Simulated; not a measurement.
## Is this Ta2C structure stable?

It was relaxed at this level from a measured cell (COD).

All numbers below come from an electronic-structure code, DFT PBE, scalar-relativistic, plane waves, PAW. The final run on the 3-atom cell used 420 eV, a Γ-centred 18×18×10 mesh, 0.10 eV smearing and no spin polarisation.

```cif
data_structure
_symmetry_space_group_name_H-M 'P-3m1'
_symmetry_Int_Tables_number 164
_cell_length_a 3.1219
_cell_length_b 3.1219
_cell_length_c 4.9620
_cell_angle_alpha 90.000
_cell_angle_beta 90.000
_cell_angle_gamma 120.000
_cell_volume 41.88
loop_
_atom_site_label
_atom_site_type_symbol
_atom_site_symmetry_multiplicity
_atom_site_Wyckoff_symbol
_atom_site_fract_x
_atom_site_fract_y
_atom_site_fract_z
_atom_site_occupancy
Ta1 Ta 2 d 0.33333 0.66667 0.25273 1
C1 C 1 a 0.00000 0.00000 0.00000 1
```

Energies over the elements count from the elements' standard structures at the same level, with no fitted energy shifts.

Q: These tests were run: energy against the elements; random kick, then relaxation without symmetry; phonons at Γ. What do they show?

A:

```json
{"test": "energy against the elements", "result": "−0.62 eV/atom"}
{"test": "random kick, then relaxation without symmetry", "result": "returns"}
{"test": "phonons at Γ", "result": "lowest optical mode 124 cm⁻¹"}
```

It fails none of these tests. Competing phases weren't compared here. Phonons away from Γ weren't computed.

Spin–orbit coupling, which can matter for Ta, is left out. The reference form of C is held partly by dispersion forces, which this level lacks. The kick test ran on a coarse mesh. The run for the phonons used an 18×18×10 k mesh and Fermi–Dirac smearing of 0.15 eV.

Wall time of the runs, where recorded: PBE single point (3 atoms), 0.94 s; PBE cell relaxation (2 runs, 3 atoms), 4.6 to 57 s each; PBE phonon run, 4.9 min. They ran on one thread of Intel Xeon Platinum 8488C (Sapphire Rapids). Launch command: `dft run input.yaml --threads 1 --pin off --max-ram 2560MiB --backend cpu --events-out ev --progress --plain --runs-dir out`. This isn't a like-for-like benchmark. The hosts were shared with other jobs. The program was a development build.
